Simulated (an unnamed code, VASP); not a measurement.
# Two plane-wave programs on BaO2

File run.py:

```python
from ase.calculators.vasp import Vasp
from ase.dft.dos import DOS
from ase.spacegroup import crystal

atoms = crystal(
    ['Ba', 'O'],
    basis=[[0.0, 0.0, 0.0], [0.5, 0.5, 0.1093]],
    spacegroup=139,
    setting=1,
    cellpar=[3.8016, 3.8016, 6.7786, 90.0, 90.0, 90.0],
    primitive_cell=True,
)
calc = Vasp(
    directory='calc',
    xc='lda',
    pp='LDA',
    setups='recommended',
    prec='Accurate',
    encut=520,
    ediff=1e-07,
    ismear=0,
    sigma=0.05,
    lreal=False,
    lasph=True,
    nelm=80,
    algo='Fast',
    isif=2,
    lwave=False,
    lcharg=False,
    lorbit=10,
    lsorbit=True,
    gga_compat=False,
    kpts=[7, 7, 7],
    gamma=True,
)
atoms.calc = calc

print('energy (eV):', atoms.get_potential_energy())
print('free energy (eV):', atoms.get_potential_energy(force_consistent=True))
print('forces (eV/A):')
print(atoms.get_forces())
print('stress (eV/A^3, Voigt):', atoms.get_stress())
print('Fermi level (eV):', calc.get_fermi_level())
dos = DOS(calc, width=0.2, window=(-10, 10), npts=201)
print('E - E_F (eV), DOS (1/eV)')
for e, g in zip(dos.get_energies(), dos.get_dos()):
    print(f'{e:8.3f} {g:10.4f}')
```

The input input.yaml:

```yaml
crystal:
  lattice:
    - [-1.9008, 1.9008, 3.3893]
    - [1.9008, -1.9008, 3.3893]
    - [1.9008, 1.9008, -3.3893]
  atoms:
    - { symbol: Ba, position: [0.0, 0.0, 0.0] }
    - { symbol: O, position: [0.6093, 0.6093, 0.0] }
    - { symbol: O, position: [0.3907, 0.3907, 0.0] }
hamiltonian:
  xc: lda
  pseudopotentials: { kind: paw_fr }
magnetization:
  noncollinear: true
  spin_orbit: true
kpoints:
  mp_grid: { grid: [7, 7, 7] }
scf:
  occupations: { method: gaussian, width: 0.05 }
  n_extra_bands: 7
output:
  forces: true
  stress: true
  eigenvalues: true
  dos: { projected: false, de: 0.05, nscf_kmesh: { grid: [11, 11, 11] } }
  write_density: true
  write_potential: true
  elf: true
  volumetric_format: npy
```

Alike in both runs: task density of states; functional LDA; k mesh 7 × 7 × 7; occupations gaussian, width 0.05 eV; spin-orbit coupling, no magnetisation.

|  | VASP | unnamed code |
| --- | --- | --- |
| version | VASP 6.6.1 | unnamed code |
| potentials or method | VASP PAW LDA potentials, release 64 (Ba_sv, O) | unnamed-code PAW |
| plane-wave cutoff (eV) | 520 | 420 |
| valence electrons in the cell | 22 | 22 |

|  | VASP | unnamed code | unnamed code less VASP |
| --- | --- | --- | --- |
| gap on the k mesh at the Fermi level (eV) | 1.99 | 2.12 | +0.137 |
| least direct gap on the mesh (eV) | 2.01 | 2.13 | +0.127 |
| pressure (GPa) | -2.7 | -5.2 | -2.50 |
| largest component of the traceless stress (GPa) | 0.71 | 1.60 | +0.886 |
| rms of the force components (eV/Å) | 0.128 | 0.270 | +0.1420 |

Atom by atom the forces differ by 0.142 eV/Å (rms over components). One of these differences is far larger than is usual between the two programs; its cause wasn't traced.

Caveats: odd divisions of the mesh miss points on the zone boundary, where band edges often lie, so the gap on the mesh can be too wide (unnamed code); the pressure holds a Pulay correction of +0.7 GPa for the finite cutoff (unnamed code); the PAW data sets come from PBE, with cores solved anew for the run's functional, which leaves a small shift of forces and pressure (unnamed code); the density of states is complete only up to the lowest level of the last band computed (unnamed code).

How long it took:

- unnamed code: 17 s of wall time on 2 threads of an Arm Neoverse V2, started by `dft run input.yaml --threads 2 --pin off --max-ram 5632MiB --backend cpu --events-out ev --progress --plain --runs-dir out`.

Each run was timed once on a host shared with other jobs, which can slow it. A run may also have computed things that aren't shown. The unnamed code was a development build. These times show the scale of the cost.
